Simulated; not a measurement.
The system is LuNiC2.

```xyz
4
Lattice="3.4477 0.0000 0.0000 0.0000 2.2284 2.9570 0.0000 -2.2284 2.9570" Properties=species:S:1:pos:R:3 pbc="T T T"
Lu    0.0000    0.0000    5.9035
Ni    1.7239    0.0000    2.3000
C     1.7239   -0.6870    4.1335
C     1.7239    0.6870    4.1335
```

The cell is a database's computed one.

Base run:

```yaml
Program: an electronic-structure code
Functional: PBEsol
Potentials_or_basis: built-in PAW
Cutoff: "420 eV (not typed: the program's choice for these potentials)"
k_mesh: 7 × 6 × 6
Occupations: fermi-dirac, width 0.05 eV
Spin: collinear spin, ferromagnetic start
Starting_moments: "[0.0, 0.2, 0.0, 0.0] μB"
Fixed_moment: 0.2 μB
```

Its results: pressure -2.3 GPa; site moments Lu +0.03; Ni +0.08; C +0.01 μB; largest force 0.147 eV/Å.

The run is repeated on the same cell with these changes: fixed moment from 0.2 μB to 0.8 μB; moments at the start from [0.0, 0.2, 0.0, 0.0] to [0.0, 0.8, 0.0, 0.0]. What comes out?

Pressure -1.6 GPa; site moments Lu +0.10; Ni +0.29; C +0.03 μB; largest force 0.309 eV/Å.

Caveats: the total moment is fixed, so each spin has its own Fermi level; the PAW data sets come from PBE, with cores solved anew for the run's functional, which leaves a small shift of forces and pressure; the thresholds are loose for stress.

Of two timed runs behind this (PBEsol single point; inputs of 4 atoms), the shorter took 5.2 s of wall time and the longer 5.3 s, on 2 threads of AMD EPYC 9R45 (Zen 5). Launch command: `dft run input.yaml --threads 2 --pin off --max-ram 5632MiB --backend cpu --events-out ev --progress --plain --runs-dir out`. The hosts were shared with other jobs. The program was a development build.
